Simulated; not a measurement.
The system is Cd.

```xyz
1
Lattice="-1.7843 1.7843 1.7843 1.7843 -1.7843 1.7843 1.7843 1.7843 -1.7843" Properties=species:S:1:pos:R:3 pbc="T T T"
Cd    0.0000    0.0000    0.0000
```

This isn't the form of Cd at room conditions, which is hcp.

```yaml
Program: an electronic-structure code
Task: relaxation of cell and atoms
Functional: BLYP
Potentials_or_basis: built-in PAW
Cutoff: "420 eV (not typed: the program's choice for these potentials)"
k_mesh: 10 × 10 × 10
Occupations: fermi-dirac, width 0.05 eV
Spin: no spin polarisation
```

At the start: volume 22.72 Å³/atom.

Task: Where does the relaxation end?

Result: It ends after 5 steps and the volume is 27.84 Å³/atom (+22.5 %); space group Im-3m (No. 229, to 0.05 Å).

Step by step:
| step | energy change (eV) | largest force (eV/Å) | volume (Å³) |
| --- | --- | --- | --- |
| 1 | 0.0000 | 0.0000 | 22.72 |
| 2 | -0.0649 | 0.0000 | 25.71 |
| 3 | -0.0724 | 0.0000 | 26.92 |
| 4 | -0.0736 | 0.0000 | 27.84 |
| 5 | -0.0747 | 0.0000 | 27.84 |

Final structure:
```yaml
crystal:
  lattice:
    - [-1.90918, 1.90918, 1.90918]
    - [1.90918, -1.90918, 1.90918]
    - [1.90918, 1.90918, -1.90918]
  atoms:
    - { symbol: Cd, position: [0.00000, 0.00000, 0.00000] }
```

Caveat: the volume moved by over 15 %; the plane-wave basis is chosen anew once the cell has moved, so the energies of steps on either side of that aren't comparable; the PAW data sets come from PBE, with cores solved anew for the run's functional, which leaves a small shift of forces and pressure.

Timing: the BLYP cell relaxation behind this took 5.1 s of wall time on 2 threads of Intel Xeon Platinum 8259CL (Skylake/Cascade Lake), with a peak memory of 0.36 GiB. The command was `dft run input.yaml --threads 2 --pin off --max-ram 5632MiB --backend cpu --events-out ev --progress --plain --runs-dir out`. The host was shared, so the time is rough. The program was a development build.
